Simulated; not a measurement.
# Mo3Se4 under uniaxial strain: field gradients at the nuclei

Cell: a COD entry, its atoms then relaxed with PBE in this cell.

```xyz
14
Lattice="4.7725 2.7554 3.7367 -4.7725 2.7554 3.7367 0.0000 -5.5108 3.7367" Properties=species:S:1:pos:R:3 pbc="T T T"
Mo   -0.9102   -1.2533    4.4215
Mo    1.5405   -0.1616    4.4215
Mo   -0.6303    1.4149    4.4215
Mo    0.9102    1.2533    6.7886
Mo   -1.5405    0.1616    6.7886
Mo    0.6303   -1.4149    6.7886
Se    1.2047   -2.7235    4.6865
Se    1.7562    2.4051    4.6865
Se   -2.9610    0.3184    4.6865
Se   -1.2047    2.7235    6.5235
Se   -1.7562   -2.4051    6.5235
Se    2.9610   -0.3184    6.5235
Se    0.0000    0.0000    2.3966
Se    0.0000    0.0000    8.8134
```

Sites (sets of like atoms) are named by element and the number of their first atom in this list.

Method: Kohn–Sham DFT, PBE, plane waves and PAW, scalar-relativistic, 420 eV cutoff, Γ-centred 6×6×6 k-points, Fermi–Dirac smearing 0.05 eV.

The cell is stretched along z (the third Cartesian axis of the run's cell), x and y held, and the ions relax again each time.

| strain along z (%) | Mo: V along z (10²¹ V/m²) | Se7: V along z (10²¹ V/m²) | Se13: V along z (10²¹ V/m²) |
| --- | --- | --- | --- |
| -3 | -0.91 | -7.67 | -2.87 |
| -2 | -0.78 | -7.54 | -2.99 |
| -1 | -0.73 | -7.49 | -3.25 |
| 0 | -0.62 | -7.34 | -3.37 |
| +1 | -0.55 | -7.20 | -3.63 |
| +2 | -0.44 | -7.06 | -3.90 |
| +3 | ? | ? | ? |

Task: Estimate the row at +3 % from the others.

Result: Mo: -0.36; Se7: -6.90; Se13: -4.21. Worked for Mo: a straight line through the other 6 rows has a slope of 0.089 × 10²¹ V/m² per per cent of strain and gives -0.36 at +3 %, against -0.36 from the run, so the response is nearly linear here. Worked for Se7: a straight line through the other 6 rows has a slope of 0.121 × 10²¹ V/m² per per cent of strain and gives -6.96 at +3 %, against -6.90 from the run; over all rows the step per per cent runs from 0.13 at the compressed end to 0.16 at the stretched end.

With no gap above 0.1 eV, as in a metal, the gradients can converge slowly in k. Without spin–orbit coupling (the program notes it for Mo) the gradients can shift by some per cent, and by up to a factor of two, as the program warns.

Run times: 7 timed runs behind this (inputs of 14 atoms) took 74 s to 1.9 min of wall time each (median 91 s), on 4 threads of Intel Xeon Platinum 8259CL (Skylake/Cascade Lake). Launch command: `dft run input.yaml --threads 4 --pin off --max-ram 8192MiB --backend cpu --events-out ev --progress --plain --runs-dir out`. The hosts were shared, so the times are rough. The program was a development build.
